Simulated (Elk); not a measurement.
Crystal: SrO.

```
Sr O
1.0
     0.00000    2.56630    2.56630
     2.56630    0.00000    2.56630
     2.56630    2.56630    0.00000
Sr O
1 1
Direct
  0.50000 0.50000 0.50000
  0.00000 0.00000 0.00000
```

Base run:

```yaml
Program: Elk 11.2.3 (patched build)
Functional: PBE
Potentials_or_basis: APW+lo
rgkmax: 8
k_mesh: 9 × 9 × 9
Occupations: fermi-dirac, width 0.05 eV
Spin: no spin polarisation
```

Its results: band gap on the k mesh 3.38 eV, indirect (least direct gap 3.46 eV).

**Question.** The run is repeated on the same cell with these changes: k mesh from 9 × 9 × 9 to 5 × 5 × 5; muffin-tin radii from Sr 2.6, O 1.8 bohr to O 1.8, Sr 2.6 bohr. What comes out?

**Answer.** Band gap on the k mesh 3.51 eV, indirect (least direct gap 3.61 eV).

Caveats: some runs use coarse meshes; an odd mesh through Γ misses points on the zone boundary, where band edges often lie.

Not every run made on this cell is shown here.

Cost: of two timed runs behind this (inputs of 2 atoms), the shorter took 5.2 s of wall time and the longer 15 s, on 4 threads of Arm Neoverse N1 or Intel Xeon Platinum 8559C (Emerald Rapids). Of these: PBE single point, 5.2 s. The hosts were shared, so the times are rough.
